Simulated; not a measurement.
# Rb (Im-3m): settings compared

Aim: see how the results for Rb move with the level of theory and the settings. Levels: PBE+D3(BJ), RPBE+D3(BJ), LDA, PBE0+D3(BJ)-ATM. Tasks: electrostatic potential, relaxation of cell and atoms, atomic charges, single point.

Program: an electronic-structure code. These are calculated values, not measurements. Logs are shortened: lines on timing, memory, paths and dates and some standing lists are left out, and cuts for length are marked.

## Step 1: The crystal as given

It takes space group Im-3m (No. 229, cubic). Conventional cell: a = 5.605 Å, b = 5.605 Å, c = 5.605 Å, α = 90.00°, β = 90.00°, γ = 90.00°.

## Step 2: Electrostatic potential, PBE+D3(BJ), spin-orbit coupling, no magnetisation (volume scaled by 0.88)

input.yaml

```yaml
crystal:
  lattice:
    - [-2.6855908299, 2.6855908299, 2.6855908299]
    - [2.6855908299, -2.6855908299, 2.6855908299]
    - [2.6855908299, 2.6855908299, -2.6855908299]
  atoms:
    - { symbol: Rb, position: [0.0, 0.0, 0.0] }
hamiltonian:
  xc: pbe
  pseudopotentials: { kind: paw_fr }
  dispersion: d3bj
magnetization:
  noncollinear: true
  spin_orbit: true
kpoints:
  mp_grid: { grid: [7, 7, 7] }
scf:
  occupations: { method: fermi_dirac, width: 0.05 }
output:
  forces: true
  stress: true
  eigenvalues: true
  write_density: true
  write_potential: true
  elf: true
  volumetric_format: npy
```

Potentials or basis: built-in PAW.

Run with:

```console
dft run input.yaml --threads 1 --pin off --max-ram 2560MiB --backend cpu --events-out ev --progress --plain --runs-dir out
```

Standard output:

```text
Warning: RAYON_NUM_THREADS=1 ignored (pool sized by the plan → 1); use --threads N
Engine: dft, x86_64-unknown-linux-gnu
Pseudopotentials: kind: paw_fr
Pseudopotential: Rb, paw_fr, valence charge 9, recommended cutoff 420 eV (normal), Rb.paw#standard-fr
Functional definition: PBE
  parameter kappa = 0.804
  parameter beta = 0.06672455060314922
  exchange = pbe_x(kappa = kappa, mu = beta*pi^2/3)
  correlation = pbe_c(beta = beta)
non-collinear run that drives no moment, with spin-orbit: no starting moment large enough to seed its density (crystal.atoms[].spin), no starting occupations that ask for one, no magnetisation constraint and no magnetic field, so the semilocal B_xc is pinned to zero
Crystal: 1 atoms, lattice volume = 77.478 Å³
Basis set: ecut = 420 eV, 1505 PW (Γ), exchange–correlation on 64×64×64 points (8 copies of the dense FFT grid, shifted against one another)
Bands: 18, of which v1, the nominal top of the filled ones, is band 9 counted from 1 (8 counted from 0)
Symmetry: 48 space group operations + 48 with time reversal
Magnetic group: BNS 229.141 (UNI 1643), of the structure as read, at distance tolerance 4.3e-5 Å
k-points: 20 of 343
Projection manifold: j_resolved (fully-relativistic pseudo-atomic orbitals)
Non-local potential: Rb, projectors of the file, l = 0: 3, l = 1: 4, l = 2: 4
PAW form: soft (Blöchl's): semilocal exchange-correlation on the pseudo side does not see the compensation charge
PAW one-centre angular grid: Rb, 110 points (default); XC on 64 Gauss nodes
Initial density: superposition of atomic densities (chi_scale 0.1, normalization cell)
Initial wavefunctions: pseudopotential atomic-orbital guess
Functional: x = pbe(κ = 0.804, μ = 0.2195149727645171), c = pbe(β = 0.06672455060314922)
SCF iter   1: F=—  HF=-3267.968626 eV  |F-HF|=—  |Δ(HF+E_count)|=         —  Δρ=3.15e-3  dr2=2.18e-2  dr2_m=0.00e0 (ungated)  ethr=3.10e-3  |M|=0.00e0 ∫|m|=0.00e0 μB  |m|>n=0.0e0 m-floor=0.0e0 τ_xc=0.0e0  β_m=0.30  ⟨swp⟩=7.7  Hψ=1147  notcnv=0
preconditioner: auto → none  [insulator: Δε(μ)=0.150 eV  Ē_g=3.788 eV  σ=0.050 eV  W_gap=0.60  n_scr=12 (ndim 8)  ℏωp=4.2 eV  f_vac=0.000  D(μ)=0.95/eV (n_scr^D=0)  ε∞_Penn≈2.2]
SCF iter   2: F=—  HF=-3267.965612 eV  |F-HF|=—  |Δ(HF+E_count)|=   3.01e-3  Δρ=1.65e-3  dr2=6.87e-3  dr2_m=0.00e0 (ungated)  ethr=2.42e-4  |M|=0.00e0 ∫|m|=0.00e0 μB  |m|>n=0.0e0 m-floor=0.0e0 τ_xc=0.0e0  β_m=0.48  ⟨swp⟩=2.0  Hψ=305  notcnv=0  defer=44
SCF iter   3: F=—  HF=-3267.964844 eV  |F-HF|=—  |Δ(HF+E_count)|=   7.68e-4  Δρ=6.98e-4  dr2=4.18e-4  dr2_m=0.00e0 (ungated)  ethr=7.63e-5  |M|=0.00e0 ∫|m|=0.00e0 μB  |m|>n=0.0e0 m-floor=0.0e0 τ_xc=0.0e0  β_m=0.74  ⟨swp⟩=2.5  Hψ=300  notcnv=0  defer=46
SCF iter   4: F=—  HF=-3267.965000 eV  |F-HF|=—  |Δ(HF+E_count)|=   1.56e-4  Δρ=3.58e-4  dr2=8.45e-5  dr2_m=0.00e0 (ungated)  ethr=4.64e-6  |M|=0.00e0 ∫|m|=0.00e0 μB  |m|>n=0.0e0 m-floor=0.0e0 τ_xc=0.0e0  β_m=0.68  ⟨swp⟩=2.5  Hψ=247  notcnv=0  defer=46
SCF iter   5: F=—  HF=-3267.965028 eV  |F-HF|=—  |Δ(HF+E_count)|=   2.84e-5  Δρ=8.07e-5  dr2=4.00e-6  dr2_m=0.00e0 (ungated)  ethr=9.39e-7  |M|=0.00e0 ∫|m|=0.00e0 μB  |m|>n=0.0e0 m-floor=0.0e0 τ_xc=0.0e0  β_m=0.84  ⟨swp⟩=2.0  Hψ=244  notcnv=0  defer=46
SCF iter   6: F=-3267.965028 eV  HF=-3267.965028 eV  |F-HF|=8.56e-9  |Δ(HF+E_count)|=   5.61e-7  Δρ=8.58e-6  dr2=4.60e-8  dr2_m=0.00e0 (ungated)  ethr=1.11e-9  |M|=0.00e0 ∫|m|=0.00e0 μB  |m|>n=0.0e0 m-floor=0.0e0 τ_xc=0.0e0  ⟨swp⟩=12.4  Hψ=1340  notcnv=0
SCF 1 converged in 6 iterations: F = -3267.965028 eV  dr2 = 4.60e-8
SCF converged after 6 iterations
Magnetization: |M| = 0.0000 μB,  M = (+0.0000, +0.0000, +0.0000) μB
Absolute magnetization: 0.0000 μB (∫|m|)
  site 0: m = (+0.0000, +0.0000, +0.0000) μB, |m| = 0.0000 μB  (R = 1.92 Å)
Free energy (F): -3267.965028 eV
Harris-Foulkes:  -3267.965028 eV  (|F-HF|=8.56e-9)
Internal energy: -3267.957370 eV  (E = F + TS)
E sigma→0 (E₀):  -3267.961199 eV
Entropy (-TS):   -0.007658 eV (-7.658 meV/atom)
Fermi energy:    2.670011 eV
--- Per-component energies (eV) ---
  E_band       = -111.956645
  E_kinetic    = 191.118908
  E_local      = -674.812221  (includes V_loc(G=0)·N_el)
  E_nonlocal   = 173.799645
  E_hartree    = 185.229216
  E_xc         = -129.475715
  E_vxc        = -135.458622  (∫ρ·V_xc dr)
  E_paw        = -2618.562011  (= ΣΔE_a)
  E_vpaw       = -37.064374  (= ΣTr[D̂ρ^β])
  E_aug_tail   = -0.000001  (compensation charges beyond the density's cutoff)
  E_ewald      = -395.136272
  E_disp       = -0.118921  (pairwise vdW)
  E_smearing   = -0.007658  (= −TS)
  E_closure    = 0.000000  (closes the sum)
  Σ components = -3267.965028   (vs F -3267.965028, Δ=0.00e0)
--- Forces (eV/Å), atoms counted from 1 ---
  atom   1  Rb    -0.00000000     0.00000000     0.00000000
  max |Σ_I F_I| component: 1.87e-30 eV/Å
--- Stress (GPa, compression-positive) ---
        0.364758      -0.000000       0.000000
       -0.000000       0.364758      -0.000000
       -0.000000      -0.000000       0.364758
  P = ⅓ Tr σ = 0.3648 GPa (3.648 kbar)
--- Band table (eV; the first three rows and the last of 20) ---
  k-point 0: bands = ["-26.1512", "-26.1512", "-10.7808", "-10.7808", "-9.8938", "-9.8938", "-9.8938", "-9.8938", "0.4825", "0.4825", "6.4898", "6.4898", "6.4898", "6.4898", "6.5077", "6.5077", "7.5462", "7.5462"]
  k-point 1: bands = ["-26.1495", "-26.1495", "-10.7934", "-10.7934", "-9.9189", "-9.9189", "-9.8988", "-9.8988", "0.7594", "0.7594", "6.0402", "6.0402", "6.1618", "6.1618", "6.7638", "6.7638", "7.2489", "7.2489"]
  k-point 2: bands = ["-26.1456", "-26.1456", "-10.8224", "-10.8224", "-9.9728", "-9.9728", "-9.9095", "-9.9095", "1.5223", "1.5223", "4.9340", "4.9340", "5.6335", "5.6335", "7.4145", "7.4145", "7.5015", "7.5015"]
  k-point 19: bands = ["-26.1358", "-26.1358", "-10.8793", "-10.8793", "-10.0145", "-10.0145", "-10.0104", "-10.0104", "3.6899", "3.6899", "3.9014", "3.9014", "6.1096", "6.1096", "6.2376", "6.2376", "6.3018", "6.3018"]
```

It took 2.4 s on 1 thread of AMD EPYC 9R45 (Zen 5), shared host; peak memory 0.42 GiB.

What came out:

* Free energy: -3267.9650 eV
* Pressure: 0.4 GPa
* Band gap on the k mesh: none (metal or under the smearing width)

Caveat: pairwise dispersion overbinds metals, which lowers pressure and volume.

## Step 3: Relaxation of cell and atoms, RPBE+D3(BJ), non-collinear spin, ferromagnetic start, spin-orbit coupling

input.yaml

```yaml
crystal:
  lattice:
    - [-2.8025, 2.8025, 2.8025]
    - [2.8025, -2.8025, 2.8025]
    - [2.8025, 2.8025, -2.8025]
  atoms:
    - { symbol: Rb, spin: 0.501, spin_axis: [0.354, 0.354, 0.0], position_ang: [0.0, 0.0, 0.0] }
hamiltonian:
  xc: rpbe
  pseudopotentials: { kind: paw_fr }
  dispersion: d3bj
magnetization:
  noncollinear: true
  spin_orbit: true
kpoints:
  mp_grid: { grid: [7, 7, 7] }
scf:
  occupations: { method: gaussian, width: 0.05 }
  mixing: { preconditioner: resta }
output:
  forces: true
  stress: true
relax:
  f_tol: 0.01
  max_steps: 40
  cell: { stress_tol: 0.05 }
accuracy: low
```

Potentials or basis: built-in PAW.

Run with:

```console
dft run input.yaml --threads 1 --pin off --max-ram 2560MiB --backend cpu --events-out ev --progress --plain --runs-dir out
```

It took 85 s on 1 thread of AMD EPYC 9R45 (Zen 5), shared host; peak memory 0.65 GiB.

The run converged, but some of its settings lie outside the range that counts as converged (typed here: scf.mixing.preconditioner = resta; accuracy = low), so its numbers aren't taken as properties of the crystal.

Results:

| Property | Result |
| --- | --- |
| Free energy | -3275.4525 eV |
| Relaxed volume | 36.39 Å³/atom |
| Relaxed cell | a = 3.616 Å, b = 3.616 Å, c = 3.616 Å, α = 109.47°, β = 109.47°, γ = 109.47° |
| Space group after relaxing (to 0.05 Å) | Im-3m (No. 229) |
| Energy gained by relaxing | 429.6 meV/atom |
| Ionic steps | 10 |
| Pressure after relaxing | 0.0 GPa |
| Net moment | 0.21 μB per cell |
| Absolute moment | 0.21 μB per cell |

Caveat: the volume moved by over 15 %; the plane-wave basis is chosen anew once the cell has moved, so the energies of steps on either side of that aren't comparable; the PAW data sets come from PBE, with cores solved anew for the run's functional, which leaves a small shift of forces and pressure; the starting moments weren't kept.

## Step 4: Atomic charges, LDA, non-collinear spin, ferromagnetic start, spin-orbit coupling

input.yaml

```yaml
crystal:
  lattice:
    - [-2.8025, 2.8025, 2.8025]
    - [2.8025, -2.8025, 2.8025]
    - [2.8025, 2.8025, -2.8025]
  atoms:
    - { symbol: Rb, position: [0.0, 0.0, 0.0], spin: 0.5, spin_axis: [0.0, 0.0, 0.5] }
hamiltonian:
  xc: lda
  pseudopotentials: { kind: paw_fr }
magnetization:
  noncollinear: true
  spin_orbit: true
kpoints:
  mp_grid: { grid: [7, 7, 7] }
scf:
  occupations: { method: fermi_dirac, width: 0.1 }
output:
  forces: true
  stress: true
  eigenvalues: true
  bader: true
  populations: intrinsic
```

Potentials or basis: built-in PAW.

Run with:

```console
dft run input.yaml --threads 1 --pin off --max-ram 2560MiB --backend cpu --events-out ev --progress --plain --runs-dir out
```

Standard output:

```text
Warning: output.stress: scf.convergence.dr2_threshold = 1e-7 eV (the SCF's general default) is looser than the 1e-10 eV advised for a printed stress (1e-10 eV for each atom of the cell: 1). What an SCF threshold leaves in a stress goes as its square root, and in the free energy as the threshold itself, and one threshold admits the most on a small cell: of the crystals measured, under no hybrid functional and no lock of the moments, on runs that ended without the residual-converged pass, on stresses that held no estimate of that error, the worst erred by over 100 MPa in a component at 1e-7 eV an atom and by under 5 at 1e-10. Set scf.convergence.dr2_threshold to 1e-10 eV or tighter. The threshold is an SCF's pass mark: one that does not reach it within its budget of iterations ends unconverged, or closes short of it on a stop that the run arms, and scf.convergence.dr2_threshold's page says what that costs each kind of run
Warning: RAYON_NUM_THREADS=1 ignored (pool sized by the plan → 1); use --threads N
[... 3 set-up lines as earlier in the session ...]
Functional definition: SPW92
  exchange = slater_x
  correlation = pw_c
Crystal: 1 atoms, lattice volume = 88.043 Å³
Basis set: ecut = 420 eV, 1721 PW (Γ)
Bands: 18, of which v1, the nominal top of the filled ones, is band 9 counted from 1 (8 counted from 0)
Symmetry: 8 space group operations + 8 with time reversal
Magnetic group: BNS 139.537 (UNI 1197), of the structure as read, at distance tolerance 4.4e-5 Å
k-points: 40 of 343 (time reversal used)
Projection manifold: j_resolved (fully-relativistic pseudo-atomic orbitals)
[... 2 set-up lines as earlier in the session ...]
[... 42 lines left out ...]
  E_xc         = -127.335240
  E_vxc        = -134.130527  (∫ρ·V_xc dr)
  E_paw        = -2524.142413  (= ΣΔE_a)
  E_vpaw       = -39.978191  (= ΣTr[D̂ρ^β])
  E_aug_tail   = -0.000002  (compensation charges beyond the density's cutoff)
  E_ewald      = -378.652756
  E_core_change = 0.271959  (= ΣΔE_core)
  E_smearing   = -0.028437  (= −TS)
  E_closure    = 0.000000  (closes the sum)
  Σ components = -3171.255371   (vs F -3171.255371, Δ=0.00e0)
--- Forces (eV/Å), atoms counted from 1 ---
  atom   1  Rb    -0.00000000     0.00000000     0.00000000
  max |Σ_I F_I| component: 6.62e-24 eV/Å
--- Stress (GPa, compression-positive) ---
       -0.355845       0.000000       0.000000
        0.000000      -0.355845       0.000000
       -0.000000       0.000000      -0.355845
  P = ⅓ Tr σ = -0.3558 GPa (-3.558 kbar)
--- Band table (eV; the first three rows and the last of 40) ---
  k-point 0: bands = ["-26.9843", "-26.9843", "-11.6352", "-11.6352", "-10.7317", "-10.7317", "-10.7317", "-10.7317", "-0.1691", "-0.1691", "5.4725", "5.4725", "5.4725", "5.4725", "5.4889", "5.4889", "6.4743", "6.4743"]
  k-point 1: bands = ["-26.9834", "-26.9834", "-11.6434", "-11.6434", "-10.7485", "-10.7485", "-10.7350", "-10.7350", "0.0788", "0.0788", "5.0840", "5.0840", "5.1897", "5.1897", "5.7084", "5.7084", "6.2017", "6.2017"]
  k-point 2: bands = ["-26.9813", "-26.9813", "-11.6622", "-11.6622", "-10.7850", "-10.7850", "-10.7424", "-10.7424", "0.7725", "0.7725", "4.0648", "4.0648", "4.7232", "4.7232", "6.3040", "6.3040", "6.3749", "6.3749"]
  k-point 39: bands = ["-26.9757", "-26.9757", "-11.7015", "-11.7015", "-10.8143", "-10.8143", "-10.8117", "-10.8117", "2.9667", "2.9667", "3.2124", "3.2124", "4.9322", "4.9322", "5.0829", "5.0829", "5.1549", "5.1549"]
--- intrinsic populations: 1 site ---
  site symbol       q [e]
     0     Rb      9.0000
  spilling = 0.000002 (of n_electrons = 9.000000)
--- Bader charges: 1 site ---
  site symbol  charge [e]  shift [e]  m_x [muB]  m_y [muB]  m_z [muB]
     0     Rb      0.0000     0.0000     0.0000     0.0000     0.0000
  estimated error of the sums over rays = 2.1e-7 e
```

populations.tsv:

```text
# site	symbol	l	j	q
# orbitals = intrinsic
# n_electrons = 9.000000
# spilling = 0.000002
# projection_atom_Rb: [Ar 3d10] 4s2 4p6 5s1
0	Rb	0_4S	0.5	1.993591
0	Rb	0_5S	0.5	1.009179
0	Rb	1_4P	0.5	1.999156
0	Rb	1_4P	1.5	3.998052
```

Run time: 14 s. Hardware: 1 thread of AMD EPYC 9R45 (Zen 5), shared host; peak memory 0.5 GiB.

Results:

| Quantity | Value |
| --- | --- |
| Free energy | -3171.2554 eV |
| Pressure | -0.4 GPa |
| Band gap on the k mesh | none (metal or under the smearing width) |
| Net moment | 0.00 μB per cell |
| Absolute moment | 0.00 μB per cell |

Levels at points of the mesh, in eV from the Fermi level:
```csv
k point,band 8,band 9,band 10,band 11,band 12,band 13
"(0.00, 0.00, 0.00)",-12.58,-2.02,-2.02,3.62,3.62,3.62
```

Moments on the atoms (μB; x, y, z):
```
Rb  0.00 0.00 0.00
```

Caveat: the PAW data sets come from PBE, with cores solved anew for the run's functional, which leaves a small shift of forces and pressure; the starting moments weren't kept; the thresholds are loose for stress.

## Step 5: Single point, PBE0+D3(BJ)-ATM, collinear spin, ferromagnetic start

input.yaml

```yaml
crystal:
  lattice:
    - [-2.8025, 2.8025, 2.8025]
    - [2.8025, -2.8025, 2.8025]
    - [2.8025, 2.8025, -2.8025]
  atoms:
    - { symbol: Rb, position: [0.0, 0.0, 0.0], spin: 0.5 }
hamiltonian:
  xc: pbe0
  pseudopotentials: { kind: nc, accuracy: stringent, xc_functional: pbesol }
  dispersion: d3bjatm
magnetization:
  spin_polarized: true
kpoints:
  mp_grid: { grid: [4, 4, 4] }
scf:
  occupations: { method: fermi_dirac, width: 0.01 }
output:
  forces: true
  stress: true
  eigenvalues: true
  write_density: true
  write_potential: true
  elf: true
  volumetric_format: npy
```

Potentials or basis: PseudoDojo stringent (PBEsol files).

Run with:

```console
dft run input.yaml --threads 1 --pin off --max-ram 2560MiB --backend cpu --events-out ev --progress --plain --runs-dir out
```

Wall time 30 s (1 thread of AMD EPYC 9R45 (Zen 5), shared host); peak memory 0.51 GiB.

Results (log left out):

- Free energy: -716.9964 eV
- Pressure: 0.0 GPa
- Band gap on the k mesh: none (metal or under the smearing width)
- Net moment: 0.41 μB per cell
- Absolute moment: 0.41 μB per cell
- Site moments: Rb +0.17 μB

Levels at points of the mesh, in eV from the Fermi level:
Spin up:
```csv
k point,band 2,band 3,band 4,band 5,band 6,band 7
"(0.00, 0.00, 0.00)",-14.84,-14.84,-14.84,-3.24,4.27,4.27
"(0.00, 0.00, -0.50)",-14.96,-14.88,-14.84,0.01,0.59,3.00
"(-0.50, -0.50, -0.50)",-14.92,-14.92,-14.92,1.45,1.45,3.57
```
Spin down:
| k point | band 1 | band 2 | band 3 | band 4 | band 5 | band 6 | band 7 | band 8 | band 9 |
| --- | --- | --- | --- | --- | --- | --- | --- | --- | --- |
| (0.00, 0.00, 0.00) | -31.85 | -14.81 | -14.81 | -14.81 | -2.65 | 4.42 | 4.42 | 4.42 | 5.41 |
| (0.00, 0.00, -0.50) | -31.85 | -14.91 | -14.84 | -14.80 | 0.73 | 1.31 | 3.26 | 5.05 | 5.95 |
| (-0.50, -0.50, -0.50) | -31.84 | -14.88 | -14.88 | -14.88 | 1.85 | 1.85 | 3.98 | 3.98 | 3.98 |

Caveat: the k mesh is coarse (spacing up to 0.40 Å⁻¹), so the values aren't converged, least of all with exact exchange; the potentials were made for another functional, which shifts forces and pressure; pairwise dispersion overbinds metals, which lowers pressure and volume; the thresholds are loose for stress.

## Step 6: Overview

| task | level | potentials or basis | spin | cell | k mesh | cutoff (eV) | smearing | mesh quality | gap on the mesh (eV) | pressure (GPa) | moment (μB) |
| --- | --- | --- | --- | --- | --- | --- | --- | --- | --- | --- | --- |
| electrostatic potential | PBE+D3(BJ) | built-in PAW | SOC, no magnetisation | volume scaled by 0.88 | 7 × 7 × 7 | 420 | fermi-dirac 0.05 eV | not flagged | none | 0.4 | - |
| atomic charges | LDA | built-in PAW | non-collinear, ferromagnetic start, SOC | as given | 7 × 7 × 7 | 420 | fermi-dirac 0.1 eV | not flagged | none | -0.4 | 0.00 |
| single point | PBE0+D3(BJ)-ATM | PseudoDojo stringent (PBEsol files) | collinear, ferromagnetic start | as given | 4 × 4 × 4 | 626 | fermi-dirac 0.01 eV | coarse | none | 0.0 | 0.41 |

Caveats: some runs use coarse meshes; pairwise dispersion overbinds metals, which lowers pressure and volume (some runs); the thresholds are loose for stress (some runs); the PAW data sets come from PBE, with cores solved anew for the run's functional, which leaves a small shift of forces and pressure (some runs); the starting moments weren't kept (some runs); the potentials were made for another functional, which shifts forces and pressure (some runs).

Absolute energies hang on the potentials; compare differences alone.
